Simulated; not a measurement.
## Deforming RbLuSe$_{2}$

```yaml
crystal:
  lattice:
    - [2.06470, 1.19206, 7.87133]
    - [-2.06470, 1.19206, 7.87133]
    - [0.00000, -2.38411, 7.87133]
  atoms:
    - { symbol: Rb, position: [0.00000, 0.00000, 0.00000] }
    - { symbol: Lu, position: [0.50000, 0.50000, 0.50000] }
    - { symbol: Se, position: [0.23179, 0.23179, 0.23179] }
    - { symbol: Se, position: [0.76821, 0.76821, 0.76821] }
```

Atom numbers follow the list: Rb1, Lu2, Se3, Se4.

The conventional cell has a = 4.129 Å, b = 4.129 Å, c = 23.614 Å, α = 90.00°, β = 90.00°, γ = 120.00°. Rb (atom 1) is surrounded by 6 Se at 3.38 Å. Lu (atom 2) is surrounded by 6 Se at 2.84 Å. Se (atom 3) has 3 Lu at 2.84 Å as nearest neighbours.

The cell is a measured one (Crystallography Open Database entry 4318778); the temperature and pressure of the measurement aren't taken into account, and nothing was relaxed.

No spin–orbit coupling, which matters for the heavy atoms here.

These are results of DFT, PBEsol, all-electron LAPW, scalar-relativistic, not measurements.

The runs use a Γ-centred 7×7×7 k mesh, Fermi–Dirac smearing of 0.03 eV, basis error target 1 meV/atom, no spin polarisation.

The unchanged cell is at -1.10 GPa.

x, y and z are the Cartesian axes of the cell as listed; fractional coordinates follow a strain, and an engineering shear is twice the off-diagonal strain component.

**Question.** One change gave: energy change +5 meV/atom; stress change (xx, yy, zz, yz, xz, xy) 0.37, -0.16, 0.12, 0.78, 1.05, 0.85 GPa, compression positive; change of the force on Se3 (0.116, 0.093, 0.011) eV/Å; gap on the k mesh 1.86 → 1.81 eV. Which change was it?
A. equal xy, yz and zx engineering shear strains of +1 %
B. equal xy, yz and zx engineering shear strains of -1 %
C. equal xy, yz and zx engineering shear strains of +2 %
D. equal xy, yz and zx engineering shear strains of -2 %

**Answer.** D. For equal xy, yz and zx engineering shear strains of -1 %: energy change +1 meV/atom; stress change (xx, yy, zz, yz, xz, xy) 0.15, -0.10, 0.03, 0.38, 0.51, 0.41 GPa, compression positive; change of the force on Se3 (0.056, 0.045, 0.003) eV/Å; gap on the k mesh 1.86 → 1.84 eV. For equal xy, yz and zx engineering shear strains of +1 %: energy change +1 meV/atom; stress change (xx, yy, zz, yz, xz, xy) -0.09, 0.14, 0.03, -0.36, -0.48, -0.39 GPa, compression positive; change of the force on Se3 (-0.052, -0.042, 0.003) eV/Å; gap on the k mesh 1.86 → 1.84 eV. For equal xy, yz and zx engineering shear strains of +2 %: energy change +4 meV/atom; stress change (xx, yy, zz, yz, xz, xy) -0.12, 0.32, 0.11, -0.71, -0.92, -0.76 GPa, compression positive; change of the force on Se3 (-0.101, -0.082, 0.011) eV/Å; gap on the k mesh 1.86 → 1.82 eV.

Run times: 5 timed runs behind this (inputs of 4 atoms) took 2.4 to 2.7 min of wall time each (median 2.5 min), on one thread of Arm Neoverse V1 or Intel Xeon 6975P-C (Granite Rapids). Launch command: `dft run input.yaml --threads 1 --pin off --max-ram 4096MiB --backend cpu --events-out ev --progress --plain --runs-dir out`. The hosts were shared with other jobs. The program was a development build.
